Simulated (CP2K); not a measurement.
NbW:

```xyz
2
Lattice="2.7902 0.0000 0.0000 -0.9151 2.6359 0.0000 0.0000 0.0000 4.5985" Properties=species:S:1:pos:R:3 pbc="T T T"
W     0.9376    1.3180    2.2992
Nb    0.0000    0.0000    0.0000
```

The cell comes from a database or a generator and needn't be the stable form of this composition.

Base run:

```yaml
Program: CP2K 2026.2
Functional: PBE
Dispersion: D3
Potentials_or_basis: POTENTIAL_UZH W GTH-PBE-q14, Nb GTH-PBE-q13; TZVP-MOLOPT-PBE-GTH basis
Density_cutoff: 6123 eV
k_mesh: 10 × 10 × 6
Occupations: fermi-dirac, width 0.05 eV
Spin: no spin polarisation
```

Its results: band gap on the k mesh none (metal or under the smearing width); pressure -7.2 GPa.

Q: The run is repeated on the same cell with these changes: dispersion from D3 to none. What comes out?

A: Band gap on the k mesh none (metal or under the smearing width); pressure 0.6 GPa.

Dispersion adds attraction, which lowers the pressure at fixed volume and, as a term added to the energy, leaves the levels alone.

Caveats: the basis of atomic orbitals isn't converged, which shifts pressures, moduli and gaps; pairwise dispersion overbinds metals, which lowers pressure and volume (some runs).

Wall time of the runs with 2 atoms in the input: PBE+D3 single point, 1.9 min; PBE single point, 2 min. They ran on one thread of Arm Neoverse V2. Launch command: `OMP_NUM_THREADS=1 cp2k.psmp -i nbw_scf.inp -o nbw_scf.out`. This isn't a like-for-like benchmark. The hosts were shared with other jobs.
